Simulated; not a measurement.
# BaZnO2: properties at the relaxed cell, part 2 of 2

This session takes BaZnO2 and sets out to relax it again with other functionals.

DFT PBE, scalar-relativistic, plane waves, PAW. Earlier steps stand in the parts before. Steps at another level of theory say so in their titles or inputs.

## Step 3: Relaxing with PBE+D3(BJ)

Input file input.yaml:

```yaml
crystal:
  lattice:
    - [5.9348911342, 0.0, 0.0]
    - [-2.9674455671, 5.1397664909, 0.0]
    - [0.0, 0.0, 6.7903011951]
  atoms:
    - { symbol: Ba, position: [0.6546079028, 0.0, 0.8333333333] }
    - { symbol: Ba, position: [0.0, 0.6546079028, 0.1666666667] }
    - { symbol: Ba, position: [0.3453920972, 0.3453920972, 0.5] }
    - { symbol: Zn, position: [0.5852377028, 0.0, 0.3333333333] }
    - { symbol: Zn, position: [0.0, 0.5852377028, 0.6666666667] }
    - { symbol: Zn, position: [0.4147622972, 0.4147622972, 0.0] }
    - { symbol: O, position: [0.4201895517, 0.1213244632, 0.1222788492] }
    - { symbol: O, position: [0.8786755368, 0.2988650885, 0.4556121825] }
    - { symbol: O, position: [0.7011349115, 0.5798104483, 0.7889455159] }
    - { symbol: O, position: [0.1213244632, 0.4201895517, 0.8777211508] }
    - { symbol: O, position: [0.2988650885, 0.8786755368, 0.5443878175] }
    - { symbol: O, position: [0.5798104483, 0.7011349115, 0.2110544841] }
basis:
  ecutwfc: 420
kpoints:
  mp_grid: { grid: [6, 6, 4] }
hamiltonian:
  xc: pbe
  dispersion: d3bj
scf:
  occupations: { method: gaussian, width: 0.02 }
output:
  forces: true
  stress: true
  eigenvalues: true
relax:
  adjacent_minimum: "off"
  f_tol: 0.005
  max_steps: 50
  cell: { stress_tol: 0.05 }
```

The program printed:

```text
Warning: RAYON_NUM_THREADS=2 ignored (pool sized by the plan → 2); use --threads N
Engine: dft, x86_64-unknown-linux-gnu
Pseudopotentials: kind: paw
Pseudopotential: Ba, paw, valence charge 10, recommended cutoff 420 eV (normal), Ba.paw
Pseudopotential: Zn, paw, valence charge 12, recommended cutoff 420 eV (normal), Zn.paw
Pseudopotential: O, paw, valence charge 6, recommended cutoff 420 eV (normal), O.paw
Functional definition: PBE
  parameter kappa = 0.804
  parameter beta = 0.06672455060314922
  exchange = pbe_x(kappa = kappa, mu = beta*pi^2/3)
  correlation = pbe_c(beta = beta)
Crystal: 12 atoms, lattice volume = 207.131 Å³
Basis set: ecut = 420 eV, 4067 PW (Γ), exchange–correlation on 80×80×96 points (8 copies of the dense FFT grid, shifted against one another)
Bands: 63, of which v1, the nominal top of the filled ones, is band 51 counted from 1 (50 counted from 0)
Symmetry: 6 space group operations
Space group: P3121 (ITA 152), of the structure as read, at distance tolerance 5.9e-5 Å
k-points: 24 of 144 (time reversal used)
Non-local potential: Ba, projectors of the file, l = 0: 3, l = 1: 2, l = 2: 2, l = 3: 2
Non-local potential: Zn, projectors of the file, l = 0: 2, l = 1: 2, l = 2: 3, l = 3: 1
Non-local potential: O, projectors of the file, l = 0: 2, l = 1: 2, l = 2: 1
PAW form: soft (Blöchl's): semilocal exchange-correlation on the pseudo side does not see the compensation charge
PAW one-centre angular grid: Ba, 194 points (default); XC on 64 Gauss nodes
PAW one-centre angular grid: Zn, 590 points (default); XC on 64 Gauss nodes
PAW one-centre angular grid: O, 110 points (default); XC on 64 Gauss nodes
Initial density: superposition of atomic densities (neutral atoms: chi_scale 0, normalization atom), corrected by the library's trained network
Initial wavefunctions: pseudopotential atomic-orbital guess
Functional: x = pbe(κ = 0.804, μ = 0.2195149727645171), c = pbe(β = 0.06672455060314922)
SCF iter   1: F=—  HF=-31222.461597 eV  |F-HF|=—  |Δ(HF+E_count)|=         —  Δρ=1.32e-3  dr2=1.93e-3  ethr=1.77e-3  ⟨swp⟩=7.6  Hψ=7155  notcnv=0  defer=19
preconditioner: auto → Resta (q_TF=auto, 2.424 Å⁻¹)  ε∞=5.1  [insulator: Δε(μ)=2.385 eV  Ē_g=12.877 eV  σ=0.020 eV  W_gap=1.00  n_scr=52 (ndim 8)  ℏωp=26.1 eV  f_vac=0.064  D(μ)=0.00/eV (n_scr^D=0)  ε∞_Penn≈5.1]
SCF iter   2: F=—  HF=-31222.464103 eV  |F-HF|=—  |Δ(HF+E_count)|=   2.51e-3  Δρ=9.55e-4  dr2=1.24e-3  ethr=1.89e-6  ⟨swp⟩=2.2  Hψ=3146  notcnv=0  defer=118
SCF iter   3: F=—  HF=-31222.464322 eV  |F-HF|=—  |Δ(HF+E_count)|=   2.20e-4  Δρ=4.08e-4  dr2=1.85e-4  ethr=1.22e-6  ⟨swp⟩=2.0  Hψ=2008  notcnv=0  defer=118
SCF iter   4: F=—  HF=-31222.464679 eV  |F-HF|=—  |Δ(HF+E_count)|=   3.57e-4  Δρ=1.74e-4  dr2=6.29e-5  ethr=1.81e-7  ⟨swp⟩=2.0  Hψ=2491  notcnv=0  defer=118
SCF iter   5: F=—  HF=-31222.464779 eV  |F-HF|=—  |Δ(HF+E_count)|=   9.90e-5  Δρ=7.01e-5  dr2=8.12e-6  ethr=6.16e-8  ⟨swp⟩=2.0  Hψ=2182  notcnv=0  defer=118
SCF iter   6: F=—  HF=-31222.464776 eV  |F-HF|=—  |Δ(HF+E_count)|=   2.77e-6  Δρ=2.60e-5  dr2=1.75e-6  ethr=7.96e-9  ⟨swp⟩=2.0  Hψ=2182  notcnv=0  defer=118
SCF iter   7: F=—  HF=-31222.464777 eV  |F-HF|=—  |Δ(HF+E_count)|=   1.52e-6  Δρ=5.31e-6  dr2=1.14e-7  ethr=1.72e-9  ⟨swp⟩=2.0  Hψ=2379  notcnv=0  defer=118
SCF iter   8: F=-31222.464778 eV  HF=-31222.464778 eV  |F-HF|=1.53e-8  |Δ(HF+E_count)|=   2.29e-7  Δρ=1.68e-6  dr2=7.08e-9  ethr=9.80e-11  ⟨swp⟩=10.2  Hψ=7567  notcnv=0
SCF 1 converged in 8 iterations: F = -31222.464778 eV  dr2 = 7.08e-9
relax step   1: F+E_penalty+E_count = -31222.46477752 eV  Δ(F+E_penalty+E_count) = +0.000e0 eV  max|allowed force component| = 5.847e-3 eV/Å  Δτ_max = 0.0000 Å  P = -1.955 GPa  Ω = 207.131 Å³  (8 SCF iters, dr2 threshold 1.00e-7 eV, accepted)
Crystal: 12 atoms, lattice volume = 200.307 Å³
Basis set: ecut = 420 eV, 3911 PW (Γ), exchange–correlation on 80×80×96 points (8 copies of the dense FFT grid, shifted against one another)
Initial density: handed on by an earlier stage of this run
Initial wavefunctions: those handed on with the density
iter 1 solved again at ethr=2.25e-5 eV; its pass at ethr=3.10e-3 eV (dr2=2.29e-2 eV) is discarded
SCF iter   1: F=—  HF=-31222.496227 eV  |F-HF|=—  |Δ(HF+E_count)|=         —  Δρ=4.55e-3  dr2=2.34e-2  ethr=2.25e-5  ⟨swp⟩=3.6  Hψ=6545  notcnv=0
preconditioner: auto → Resta (q_TF=auto, 2.438 Å⁻¹)  ε∞=5.2  [insulator: Δε(μ)=2.495 eV  Ē_g=12.982 eV  σ=0.020 eV  W_gap=1.00  n_scr=52 (ndim 8)  ℏωp=26.5 eV  f_vac=0.056  D(μ)=0.00/eV (n_scr^D=0)  ε∞_Penn≈5.2]
SCF iter   2: F=—  HF=-31222.492365 eV  |F-HF|=—  |Δ(HF+E_count)|=   3.86e-3  Δρ=2.34e-3  dr2=7.84e-3  ethr=2.25e-5  ⟨swp⟩=3.0  Hψ=1903  notcnv=0
SCF iter   3: F=—  HF=-31222.491469 eV  |F-HF|=—  |Δ(HF+E_count)|=   8.95e-4  Δρ=9.98e-4  dr2=1.87e-3  ethr=7.69e-6  ⟨swp⟩=2.6  Hψ=3017  notcnv=0
SCF iter   4: F=—  HF=-31222.491171 eV  |F-HF|=—  |Δ(HF+E_count)|=   2.98e-4  Δρ=3.02e-4  dr2=2.21e-4  ethr=1.83e-6  ⟨swp⟩=2.4  Hψ=2486  notcnv=0
SCF iter   5: F=—  HF=-31222.491308 eV  |F-HF|=—  |Δ(HF+E_count)|=   1.37e-4  Δρ=5.95e-5  dr2=1.40e-5  ethr=2.16e-7  ⟨swp⟩=2.0  Hψ=2304  notcnv=0
SCF iter   6: F=—  HF=-31222.491325 eV  |F-HF|=—  |Δ(HF+E_count)|=   1.70e-5  Δρ=3.23e-5  dr2=2.46e-6  ethr=1.37e-8  ⟨swp⟩=2.0  Hψ=2519  notcnv=0
SCF iter   7: F=—  HF=-31222.491327 eV  |F-HF|=—  |Δ(HF+E_count)|=   1.38e-6  Δρ=3.38e-5  dr2=1.55e-6  ethr=1.18e-9  ⟨swp⟩=8.5  Hψ=7640  notcnv=0
SCF iter   8: F=-31222.491326 eV  HF=-31222.491326 eV  |F-HF|=9.90e-9  |Δ(HF+E_count)|=   1.98e-7  Δρ=8.65e-6  dr2=1.42e-7  ethr=1.18e-9  ⟨swp⟩=5.0  Hψ=5911  notcnv=0
SCF 2 converged in 8 iterations: F = -31222.491326 eV  dr2 = 1.42e-7
relax step   2: F+E_penalty+E_count = -31222.49132632 eV  Δ(F+E_penalty+E_count) = -2.655e-2 eV  max|allowed force component| = 1.465e-1 eV/Å  Δτ_max = 0.0353 Å  P = +0.851 GPa  Ω = 200.307 Å³  energy of the carried Pulay correction = +1.805e-2 eV  (8 SCF iters, dr2 threshold 1.20e-6 eV, accepted)
Crystal: 12 atoms, lattice volume = 202.945 Å³
Basis set: ecut = 420 eV, 3959 PW (Γ), exchange–correlation on 80×80×96 points (8 copies of the dense FFT grid, shifted against one another)
iter 1 solved again at ethr=1.30e-5 eV; its pass at ethr=3.10e-3 eV (dr2=1.33e-2 eV) is discarded
SCF iter   1: F=—  HF=-31222.506545 eV  |F-HF|=—  |Δ(HF+E_count)|=         —  Δρ=2.97e-3  dr2=1.34e-2  ethr=1.30e-5  ⟨swp⟩=3.6  Hψ=7551  notcnv=0
preconditioner: auto → Resta (q_TF=auto, 2.433 Å⁻¹)  ε∞=5.1  [insulator: Δε(μ)=2.471 eV  Ē_g=12.968 eV  σ=0.020 eV  W_gap=1.00  n_scr=52 (ndim 8)  ℏωp=26.3 eV  f_vac=0.063  D(μ)=0.00/eV (n_scr^D=0)  ε∞_Penn≈5.1]
SCF iter   2: F=—  HF=-31222.503737 eV  |F-HF|=—  |Δ(HF+E_count)|=   2.81e-3  Δρ=1.49e-3  dr2=4.01e-3  ethr=1.30e-5  ⟨swp⟩=3.1  Hψ=2773  notcnv=0
SCF iter   3: F=—  HF=-31222.502944 eV  |F-HF|=—  |Δ(HF+E_count)|=   7.92e-4  Δρ=7.13e-4  dr2=9.65e-4  ethr=3.93e-6  ⟨swp⟩=2.0  Hψ=2756  notcnv=0
SCF iter   4: F=—  HF=-31222.502855 eV  |F-HF|=—  |Δ(HF+E_count)|=   8.93e-5  Δρ=1.76e-4  dr2=8.90e-5  ethr=9.46e-7  ⟨swp⟩=2.4  Hψ=2374  notcnv=0
SCF iter   5: F=—  HF=-31222.502861 eV  |F-HF|=—  |Δ(HF+E_count)|=   5.57e-6  Δρ=4.18e-5  dr2=5.37e-6  ethr=8.72e-8  ⟨swp⟩=2.0  Hψ=2305  notcnv=0
SCF iter   6: F=—  HF=-31222.502867 eV  |F-HF|=—  |Δ(HF+E_count)|=   6.76e-6  Δρ=5.53e-5  dr2=4.20e-6  ethr=1.18e-9  ⟨swp⟩=8.5  Hψ=8242  notcnv=0
SCF iter   7: F=-31222.502866 eV  HF=-31222.502866 eV  |F-HF|=1.99e-7  |Δ(HF+E_count)|=   1.34e-6  Δρ=9.35e-6  dr2=2.15e-7  ethr=1.18e-9  ⟨swp⟩=3.2  Hψ=6386  notcnv=0
SCF 3 converged in 7 iterations: F = -31222.502866 eV  dr2 = 2.15e-7
relax step   3: F+E_penalty+E_count = -31222.50286625 eV  Δ(F+E_penalty+E_count) = -1.154e-2 eV  max|allowed force component| = 4.372e-2 eV/Å  Δτ_max = 0.0217 Å  P = -0.261 GPa  Ω = 202.945 Å³  energy of the carried Pulay correction = +1.100e-2 eV  (7 SCF iters, dr2 threshold 1.20e-6 eV, accepted)
[... 9 lines left out ...]
relax step   4: F+E_penalty+E_count = -31222.50401867 eV  Δ(F+E_penalty+E_count) = -1.152e-3 eV  max|allowed force component| = 2.762e-2 eV/Å  Δτ_max = 0.0074 Å  P = -0.207 GPa  Ω = 202.902 Å³  energy of the carried Pulay correction = +1.111e-2 eV  (5 SCF iters, dr2 threshold 1.88e-7 eV, accepted)
[... 11 lines left out ...]
relax step   5: F+E_penalty+E_count = -31222.50566626 eV  Δ(F+E_penalty+E_count) = -1.648e-3 eV  max|allowed force component| = 4.635e-3 eV/Å  Δτ_max = 0.0048 Å  P = -0.018 GPa  Ω = 202.542 Å³  energy of the carried Pulay correction = +1.207e-2 eV  (6 SCF iters, dr2 threshold 1.11e-7 eV, accepted)
[... 12 lines left out ...]
relax step   6: F+E_penalty+E_count = -31222.49470761 eV  Δ(F+E_penalty+E_count) = +1.096e-2 eV  max|allowed force component| = 4.737e-3 eV/Å  Δτ_max = 0.0000 Å  P = -0.106 GPa  Ω = 202.542 Å³  stress off target by 1.12e-1 GPa  SCF on the basis re-selected at this cell (its energy is not comparable with the rows above)  (7 SCF iters)
[... 12 lines left out ...]
relax step   7: F+E_penalty+E_count = -31222.49547179 eV  Δ(F+E_penalty+E_count) = -7.642e-4 eV  max|allowed force component| = 1.147e-3 eV/Å  Δτ_max = 0.0015 Å  P = +0.005 GPa  Ω = 202.296 Å³  energy of the carried Pulay correction = +6.493e-4 eV  (6 SCF iters, dr2 threshold 3.15e-8 eV, accepted)
iter 1 solved again at ethr=6.37e-7 eV; its pass at ethr=3.10e-3 eV (dr2=6.50e-4 eV) is discarded
SCF iter   1: F=—  HF=-31222.494685 eV  |F-HF|=—  |Δ(HF+E_count)|=         —  Δρ=8.80e-6  dr2=3.03e-8  ethr=6.37e-7  ⟨swp⟩=3.5  Hψ=10629  notcnv=0
eigensolver tolerance schedule: the retry pair's looser diagonalisation over-reported the residual by 21479.02 of it (diagonalisation noise at an unbounded share of the residual, at the tolerance the schedule requests for it); recorded, not acted on — ethr = c·dr2/N_el stays at c = 1.0e-1
preconditioner: auto → Resta (q_TF=auto, 2.434 Å⁻¹)  ε∞=5.1  [insulator: Δε(μ)=2.471 eV  Ē_g=12.968 eV  σ=0.020 eV  W_gap=1.00  n_scr=52 (ndim 8)  ℏωp=26.4 eV  f_vac=0.063  D(μ)=0.00/eV (n_scr^D=0)  ε∞_Penn≈5.1]
SCF iter   2: F=—  HF=-31222.494793 eV  |F-HF|=—  |Δ(HF+E_count)|=   1.07e-4  Δρ=5.56e-6  dr2=1.93e-8  ethr=2.97e-11  ⟨swp⟩=3.1  Hψ=3847  notcnv=0
SCF iter   3: F=—  HF=-31222.494793 eV  |F-HF|=—  |Δ(HF+E_count)|=   2.32e-8  Δρ=1.86e-6  dr2=5.58e-9  ethr=1.89e-11  ⟨swp⟩=2.0  Hψ=2304  notcnv=0
SCF iter   4: F=—  HF=-31222.494793 eV  |F-HF|=—  |Δ(HF+E_count)|=   4.27e-9  Δρ=4.71e-7  dr2=9.20e-10  ethr=5.47e-12  ⟨swp⟩=2.0  Hψ=2304  notcnv=0
SCF iter   5: F=—  HF=-31222.494793 eV  |F-HF|=—  |Δ(HF+E_count)|=   1.11e-9  Δρ=2.47e-7  dr2=2.79e-10  ethr=1.00e-12  ⟨swp⟩=2.4  Hψ=2328  notcnv=0
SCF iter   6: F=-31222.494793 eV  HF=-31222.494793 eV  |F-HF|=1.82e-11  |Δ(HF+E_count)|=  3.86e-10  Δρ=1.45e-7  dr2=2.47e-11  ethr=1.00e-12  ⟨swp⟩=4.5  Hψ=5521  notcnv=0
SCF 8 converged in 6 iterations: F = -31222.494793 eV  dr2 = 2.47e-11
relax step   8: F+E_penalty+E_count = -31222.49479288 eV  Δ(F+E_penalty+E_count) = +6.789e-4 eV  max|allowed force component| = 1.128e-3 eV/Å  Δτ_max = 0.0000 Å  P = +0.002 GPa  Ω = 202.296 Å³  stress off target by 8.96e-3 GPa  SCF on the basis re-selected at this cell (its energy is not comparable with the rows above)  (6 SCF iters)
basis re-selected at this cell: Δ(F+E_penalty+E_count) = +6.789e-4 eV, ΔP = -0.003 GPa vs the last step (what re-selecting the basis moved, of the pressure what is left beyond the Pulay correction that the steps carried, after the strain that the cell walked since its last selection, with what the two solves' SCF thresholds leave and, on support functions, any second-order correction that the steps lacked; it is no measure of the basis error at this ecutwfc). This SCF's stress stands 8.96e-3 GPa from its target on what of the cell is left free (relax.cell.stress_tol is 5.00e-2 GPa) and its largest allowed force component is 1.13e-3 eV/Å (relax.f_tol is 5.00e-3 eV/Å): within both
SCF converged after 6 iterations
Free energy (F): -31222.494793 eV
Harris-Foulkes:  -31222.494793 eV  (|F-HF|=1.82e-11)
Internal energy: -31222.494793 eV  (E = F + TS)
E sigma→0 (E₀):  -31222.494793 eV
Fermi energy:    8.845506 eV
--- Per-component energies (eV) ---
  E_band       = 45.553799
  E_kinetic    = 1953.594393
  E_local      = -9060.374524  (includes V_loc(G=0)·N_el)
  E_nonlocal   = 2312.911299
  E_hartree    = 3748.658230
  E_xc         = -1363.460786
  E_vxc        = -1134.479128  (∫ρ·V_xc dr)
  E_paw        = -22116.199642  (= ΣΔE_a)
  E_vpaw       = -1523.428227  (= ΣTr[D̂ρ^β])
  E_aug_tail   = 0.013448  (compensation charges beyond the density's cutoff)
  E_ewald      = -6695.016057
  E_disp       = -2.621153  (pairwise vdW)
  E_smearing   = -0.000000  (= −TS)
  E_closure    = -0.000000  (closes the sum)
  Σ components = -31222.494793   (vs F -31222.494793, Δ=0.00e0)
--- Forces (eV/Å), atoms counted from 1 ---
  atom   1  Ba    -0.00073485     0.00000000     0.00000000
  atom   2  Ba     0.00036742    -0.00063639     0.00000000
  atom   3  Ba     0.00036742     0.00063639    -0.00000000
  atom   4  Zn     0.00112775     0.00000000     0.00000000
  atom   5  Zn    -0.00056388     0.00097666     0.00000000
  atom   6  Zn    -0.00056388    -0.00097666    -0.00000000
  atom   7  O     -0.00033344    -0.00010209     0.00110745
  atom   8  O      0.00025514    -0.00023773     0.00110745
  atom   9  O      0.00007831     0.00033982     0.00110745
  atom  10  O      0.00007831    -0.00033982    -0.00110745
  atom  11  O     -0.00033344     0.00010209    -0.00110745
  atom  12  O      0.00025514     0.00023773    -0.00110745
  max |Σ_I F_I| component: 8.32e-17 eV/Å
--- Stress (GPa, compression-positive) ---
        0.007721       0.000000      -0.000000
        0.000000       0.007721      -0.000000
       -0.000000      -0.000000      -0.008955
  P = ⅓ Tr σ = 0.0022 GPa (0.022 kbar)
--- Band table (eV; the first three rows and the last of 24) ---
  k-point 0: bands = ["-17.7365", "-17.5871", "-17.5871", "-8.7563", "-8.7033", "-8.7033", "-8.5011", "-8.5011", "-8.3629", "-3.3673", "-3.1827", "-3.0634", "-3.0634", "-2.9036", "-2.9036", "-2.8848", "-2.5858", "-2.5858", "2.2859", "2.2859", "2.3413", "2.4320", "2.4593", "2.4593", "2.8160", "2.8160", "2.8837", "3.0561", "3.0561", "3.1355", "3.2395", "3.2395", "3.3246", "3.9094", "3.9094", "5.2988", "5.5284", "5.7497", "5.7497", "6.5520", "6.5520", "6.6607", "6.7318", "6.7318", "6.8278", "6.8380", "6.8380", "7.0330", "7.4280", "7.6101", "7.6101", "10.0808", "11.9544", "11.9544", "12.8388", "12.8388", "13.0337", "13.2944", "13.2944", "13.6576", "15.0616", "15.0616", "15.1230"]
  k-point 1: bands = ["-17.7213", "-17.6318", "-17.5574", "-8.7941", "-8.7809", "-8.5928", "-8.5200", "-8.4644", "-8.3775", "-3.3828", "-3.2473", "-3.1411", "-3.0847", "-2.9214", "-2.8040", "-2.7221", "-2.6599", "-2.5584", "2.2857", "2.3004", "2.3402", "2.4256", "2.4361", "2.5367", "2.8592", "2.8623", "2.8964", "2.9960", "3.1127", "3.1182", "3.2064", "3.2985", "3.3114", "3.5211", "4.3792", "5.3564", "5.3811", "5.5208", "5.8673", "6.2063", "6.3607", "6.6550", "6.7448", "6.8023", "6.8788", "6.9155", "6.9988", "7.0883", "7.3898", "7.5110", "7.5997", "10.5929", "11.8412", "11.9713", "12.5645", "12.8238", "12.8654", "12.9883", "13.3390", "14.1318", "14.4011", "15.0234", "15.0460"]
  k-point 2: bands = ["-17.6816", "-17.6816", "-17.5471", "-8.8150", "-8.8150", "-8.5344", "-8.5335", "-8.4168", "-8.4168", "-3.3327", "-3.3170", "-3.3170", "-2.9487", "-2.9487", "-2.6994", "-2.6492", "-2.6454", "-2.6454", "2.2883", "2.3260", "2.3260", "2.4222", "2.4222", "2.6049", "2.8933", "2.9180", "2.9180", "3.0354", "3.0354", "3.1536", "3.2531", "3.2679", "3.3111", "3.3111", "4.9254", "4.9254", "5.4351", "5.4351", "5.8522", "6.0849", "6.0849", "6.7050", "6.7428", "6.8026", "6.8026", "7.0195", "7.0195", "7.3176", "7.3969", "7.4596", "7.4596", "11.5397", "11.5397", "11.8557", "12.4818", "12.4818", "12.8946", "12.8946", "13.3081", "13.4540", "14.8587", "14.9828", "15.1086"]
  k-point 23: bands = ["-17.6418", "-17.6283", "-17.6283", "-9.0005", "-8.8012", "-8.8012", "-8.4065", "-8.4065", "-8.3828", "-3.0424", "-3.0424", "-2.9442", "-2.8653", "-2.8653", "-2.8058", "-2.7517", "-2.6364", "-2.6364", "2.2859", "2.2859", "2.3831", "2.4095", "2.4661", "2.4661", "2.8978", "2.8978", "2.9167", "2.9628", "2.9628", "3.0523", "3.1463", "3.2202", "3.2202", "4.0855", "4.0855", "5.0105", "5.2721", "5.5124", "5.5124", "5.9237", "6.2118", "6.2118", "6.5032", "6.5410", "6.5410", "6.9379", "6.9379", "7.0591", "7.4122", "7.5011", "7.5011", "12.4580", "12.4580", "12.6558", "13.0831", "13.1130", "13.1130", "13.9399", "13.9399", "13.9511", "14.3053", "14.5696", "14.5696"]
--- Relaxed structure (6 steps of the walk, 6 accepted, 2 SCFs on fresh bases) ---
  F+E_penalty+E_count = -31222.49479288 eV   max|allowed force component| = 1.128e-3 eV/Å   (the final SCF, on the basis selected at the relaxed cell)
  cell:  # Å, volume = 202.2958 Å³
    - [5.891837445170995, 0.0, -1.2380744169003615e-17]
    - [-2.9459187225854975, 5.102480902486487, 6.190372084501808e-18]
    - [-1.4165210452246127e-17, -3.0863953725226363e-34, 6.72906511006172]
  atoms:
    - { symbol: Ba, position: [0.6554740433728148, -1.296425793569303e-20, 0.8333333333333334] }
    - { symbol: Ba, position: [-5.5110449679207595e-17, 0.6554740433728147, 0.1666666666666666] }
    - { symbol: Ba, position: [0.3445259566271854, 0.34452595662718544, 0.5] }
    - { symbol: Zn, position: [0.586516420644903, -1.2964257935692787e-20, 0.3333333333333333] }
    - { symbol: Zn, position: [1.6028062082009252e-18, 0.586516420644903, 0.6666666666666666] }
    - { symbol: Zn, position: [0.41348357935509705, 0.413483579355097, -9.558914251856178e-20] }
    - { symbol: O, position: [0.4195140144104459, 0.12003085669511257, 0.12213477992045545] }
    - { symbol: O, position: [0.8799691433048873, 0.29948315771533324, 0.4554681132537888] }
    - { symbol: O, position: [0.7005168422846667, 0.5804859855895541, 0.7888014465871219] }
    - { symbol: O, position: [0.12003085669511258, 0.4195140144104459, 0.8778652200795446] }
    - { symbol: O, position: [0.2994831577153332, 0.8799691433048873, 0.5445318867462111] }
    - { symbol: O, position: [0.580485985589554, 0.7005168422846666, 0.21119855341287785] }
```

Run time: 1.8 min. Hardware: 2 threads of an x86-64 CPU, shared host; peak memory 0.68 GiB.

Relaxation path:

| step | E - E(step 1) (eV/cell) | largest force component (eV/Å) | pressure (GPa) | volume (Å³) |
| --- | --- | --- | --- | --- |
| 1 | 0.0000 | 0.0058 | -1.96 | 207.13 |
| 2 | -0.0265 | 0.1465 | 0.85 | 200.31 |
| 3 | -0.0381 | 0.0437 | -0.26 | 202.94 |
| 4 | -0.0392 | 0.0276 | -0.21 | 202.90 |
| 5 | -0.0409 | 0.0046 | -0.02 | 202.54 |
| 6 | -0.0299 | 0.0047 | -0.11 | 202.54 |
| 7 | -0.0307 | 0.0011 | 0.01 | 202.30 |
| 8 | -0.0300 | 0.0011 | 0.00 | 202.30 |

Step 1 is the start. Steps 6, 8 each repeat the geometry before them on a plane-wave basis chosen anew, so the energy can jump there without any move.

|  | before | after | change |
| --- | --- | --- | --- |
| a (Å) | 5.935 | 5.892 | -0.7 % |
| b (Å) | 5.935 | 5.892 | -0.7 % |
| c (Å) | 6.790 | 6.729 | -0.9 % |
| volume (Å³/atom) | 17.26 | 16.86 | -2.3 % |
| shortest distance (Å) | 1.944 | 1.931 | -0.7 % |
| space group (0.01 Å) | P3_121 | P3_121 | same |

Forces and stress were held to the start's 6 operations: a distortion of lower symmetry was not tested.

## Step 4: Relaxed cells side by side

Lengths are those of the vectors of the cell that was run.

```tsv
functional	a (Å)	b (Å)	c (Å)	volume (Å³/atom)	against the listed cell	gap on the mesh (eV)
PBE	5.935	5.935	6.790	17.26	+1.5 %	2.38
LDA	5.774	5.774	6.598	15.88	-6.6 %	2.53
PBE+D3(BJ)	5.892	5.892	6.729	16.86	-0.9 %	2.47
```

## Step 5: Conclusions

What follows sums up all 2 parts.

The volumes rise in the order LDA, PBE+D3(BJ), PBE, over 8.7 %. PBE+D3(BJ) comes nearest to the reported cell (-0.9 %), which holds thermal expansion that these runs lack.
